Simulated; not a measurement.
²H nuclear quadrupole resonance in BeH₄NF₃

Cell: a computed structure from the Materials Project (it need not be an observed phase), taken as it stands.

Space group Pc (No. 7); a = 5.8305, b = 4.4870, c = 14.2266 Å, β = 113.77°.

| site | Wyckoff | site symmetry | x | y | z |
| --- | --- | --- | --- | --- | --- |
| Be1 | 2a | 1 | 0.9473 | 0.8197 | 0.6776 |
| Be3 | 2a | 1 | 0.0348 | 0.3183 | 0.8175 |
| H5 | 2a | 1 | 0.5666 | 0.2684 | 0.6378 |
| H7 | 2a | 1 | 0.3056 | 0.4702 | 0.6191 |
| H9 | 2a | 1 | 0.2981 | 0.0820 | 0.6199 |
| H11 | 2a | 1 | 0.3282 | 0.2720 | 0.5234 |
| H13 | 2a | 1 | 0.4317 | 0.7659 | 0.8604 |
| H15 | 2a | 1 | 0.6983 | 0.5707 | 0.8815 |
| H17 | 2a | 1 | 0.6960 | 0.9595 | 0.8802 |
| H19 | 2a | 1 | 0.6643 | 0.7707 | 0.9761 |
| N21 | 2a | 1 | 0.3745 | 0.2728 | 0.6009 |
| N23 | 2a | 1 | 0.6233 | 0.7659 | 0.8991 |
| F25 | 2a | 1 | 0.9535 | 0.1683 | 0.7059 |
| F27 | 2a | 1 | 0.6866 | 0.7436 | 0.6049 |
| F29 | 2a | 1 | 0.1616 | 0.7729 | 0.6399 |
| F31 | 2a | 1 | 0.0328 | 0.6660 | 0.7890 |
| F33 | 2a | 1 | 0.2907 | 0.2391 | 0.8937 |
| F35 | 2a | 1 | 0.8151 | 0.2685 | 0.8520 |

One atom of each set is listed.

Level of theory: DFT, PBE, plane waves and PAW, scalar-relativistic, 420 eV cutoff, Γ-centred 4×5×2 k-points, Fermi–Dirac smearing 0.02 eV.

²H: I = 1, Q = 2.858 mb (year-2017 value). Static lattice, zero field.

**Question.** Predict the zero-field ²H lines of each site.

**Answer.** For I = 1 the lines are ν± = (3/4)|C_Q|(1 ± η/3) and ν₀ = |C_Q|η/2.

| site | atoms | V_zz (10²¹ V/m²) | C_Q (MHz) | η | line frequencies (MHz) |
| --- | --- | --- | --- | --- | --- |
| H5 | 2 | 3.11 | 0.215 | 0.05 | 0.00580, 0.159, 0.164 |
| H7 | 2 | 2.43 | 0.168 | 0.03 | 0.00264, 0.125, 0.127 |
| H9 | 2 | 2.37 | 0.164 | 0.03 | 0.00225, 0.122, 0.124 |
| H11 | 2 | 3.36 | 0.232 | 0.05 | 0.00558, 0.171, 0.177 |
| H13 | 2 | 3.15 | 0.217 | 0.05 | 0.00565, 0.160, 0.166 |
| H15 | 2 | 2.26 | 0.156 | 0.03 | 0.00210, 0.116, 0.118 |
| H17 | 2 | 2.39 | 0.165 | 0.03 | 0.00244, 0.122, 0.125 |
| H19 | 2 | 3.41 | 0.236 | 0.05 | 0.00542, 0.174, 0.180 |

At H5, H7, H9, H11, H13 and H15 and others V_zz points along its bond to N (within 1°) in each case.

The lattice is static: at room temperature ammonium may turn and average the couplings of its hydrogen.

A run of the calculation behind this (36 atoms in its input) took 1.7 min of wall time on one thread of Arm Neoverse V1. The command was `dft run input.yaml --threads 1 --pin off --max-ram 2560MiB --backend cpu --events-out ev --progress --plain --runs-dir out`. The host was shared, and the program was a development build.
